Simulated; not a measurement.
Crystal: YN.

```
Y N
1.0
     0.00000    2.64799    2.64799
     2.64799    0.00000    2.64799
     2.64799    2.64799    0.00000
Y N
1 1
Direct
  0.00000 0.00000 0.00000
  0.25000 0.25000 0.25000
```

The cell comes from a database or a generator and needn't be the stable form of this composition.

Base run:

| Item | Value |
| --- | --- |
| Program | unnamed code |
| Functional | B3LYP |
| Potentials or basis | built-in PAW |
| Cutoff | 420 eV (not typed: the program's choice for these potentials) |
| k mesh | 5 × 5 × 5 |
| Occupations | fermi-dirac, width 0.05 eV |
| Spin | no spin polarisation |

Its results: band gap on the k mesh 3.80 eV, indirect (least direct gap 4.03 eV); pressure 0.2 GPa.

The run is repeated on the same cell with these changes: functional from B3LYP to HSE03. What comes out?

Band gap on the k mesh 3.03 eV, indirect (least direct gap 3.33 eV); pressure -2.7 GPa.

Caveats: the k mesh misses the band edges, so the gap on the mesh is wider than the one along the path; the PAW data sets come from PBE, with cores solved anew for the run's functional, which leaves a small shift of forces and pressure; the thresholds are loose for stress.

Wall times with 2 atoms in the input: B3LYP band structure, 25 s; HSE03 band structure, 39 s. They ran on one NVIDIA H100 GPU, with 2 threads of AMD EPYC 7R13 (Zen 3). This isn't a like-for-like benchmark. The hosts were shared, so the times are rough. The program was a development build.
